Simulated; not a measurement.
## YHSe: how the axes shrink under pressure

YHSe, P-6m2, a = 3.844 Å, c = 3.917 Å. The structure is a Materials Project entry; whether it is the stable form wasn't checked. The program: PBE, PAW, 420 eV, Γ-centred 9×9×8 mesh on 3 atoms, Gaussian smearing 0.02 eV; no spin polarisation. Cell and atoms are relaxed at each pressure, and no other structure is tried, so the rows at high pressure may lie past a change of phase. y = 100 ln(c/c0) with c0 = 3.9169 Å, so nearly a change in per cent. The pressures are the targets, met within 0.06 GPa.

| P (GPa) | y | 100 ln(a/a0) |
| --- | --- | --- |
| -2.0 | ? | ? |
| 0.0 | 0.00 | 0.00 |
| 2.0 | -0.80 | -0.76 |
| 5.0 | -1.85 | -1.80 |
| 10.0 | -3.35 | -3.29 |
| 20.0 | -5.72 | -5.70 |
| 40.0 | -9.11 | -9.26 |

Fit y = c1 P + c2 P² to the other rows, give the linear compressibility along c, and predict the missing y.

Least squares on the rows shown. y = −0.3593 P + 0.003306 P². The linear compressibility along c is −c1/100 = 3.59 per TPa, against 3.51 along a from the same fit to the last column (its missing entry is 0.82): the crystal is about as stiff along both at low pressure. The runs next to zero pressure give 4.21 and 4.00, so a parabola over the whole range misstates the start. With a term in P³ added, the coefficient of P becomes -0.4029, 12 % more, which shows how far this figure hangs on the form. At P = -2.0 the fit asked for gives 0.73. The run gave 0.85, so the fit is 0.12 too low, within twice the rms miss on the fitted rows (0.11).

Run times: 14 of the runs behind this (inputs of 3 atoms) needed 7.5 to 42 s of wall time each (median 16 s), on 1 to 4 threads of Arm Neoverse V2 (where recorded). Among them: PBE cell relaxation, 7.5 s on 4 threads. Some hosts were shared, and the program was a development build.
